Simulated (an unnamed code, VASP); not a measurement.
One calculation of CuCl, two programs

File INCAR:

```
SYSTEM = CuCl
  PREC = Accurate
  ENCUT = 520
  EDIFF = 1E-8
  ISMEAR = -1
  SIGMA = 0.03
  LREAL = .False.
  LASPH = .True.
  NELM = 60
  ALGO = Normal
  ISIF = 2
  LWAVE = .False.
  LCHARG = .False.
  GGA = PE
  LEFG = .True.
  NBANDS = 16
```

The input KPOINTS:

```
Automatic mesh
0
Gamma
  11 11 11
  0 0 0
```

The input POSCAR:

```
CuCl
1.0
    0.0000000000      2.7101000000      2.7101000000
    2.7101000000      0.0000000000      2.7101000000
    2.7101000000      2.7101000000      0.0000000000
Cu Cl
1 1
Direct
    0.0000000000      0.0000000000      0.0000000000
    0.7500000000      0.7500000000      0.7500000000
```

Input for the unnamed code:

```yaml
crystal:
  lattice:
    - [0.0, 2.7101, 2.7101]
    - [2.7101, 0.0, 2.7101]
    - [2.7101, 2.7101, 0.0]
  atoms:
    - { symbol: Cu, position: [0.0, 0.0, 0.0] }
    - { symbol: Cl, position: [0.75, 0.75, 0.75] }
kpoints:
  mp_grid: { grid: [11, 11, 11] }
scf:
  occupations: { method: fermi_dirac, width: 0.03 }
hamiltonian:
  xc: pbe
  pseudopotentials: { kind: paw }
output:
  forces: true
  stress: true
  eigenvalues: true
  efg: { contact_densities: true }
basis:
  ecutwfc: 500
```

Alike in both runs: task electric field gradients; functional PBE; k mesh 11 × 11 × 11; occupations fermi-dirac, width 0.03 eV; no spin polarisation.

```csv
,VASP,unnamed code
version,VASP 6.6.1,unnamed code
potentials or method,"VASP PAW PBE potentials, release 64 (Cu, Cl)","PAW with the unnamed code's default frozen-core files, scalar-relativistic"
plane-wave cutoff (eV),520,500
valence electrons in the cell,18,26
```

VASP gave:

* pressure (GPa): 0.2
* Vzz of the field gradient on the site that differs most (V/Å²): 0.0

Question: What did the unnamed code give for the same quantities?

Answer: Pressure (GPa): 0.1; Vzz of the field gradient on the site that differs most (V/Å²): 0.0.

The two sets of potentials don't hold the same shells in valence.

Caveats: an odd mesh through Γ misses points on the zone boundary, where band edges often lie.
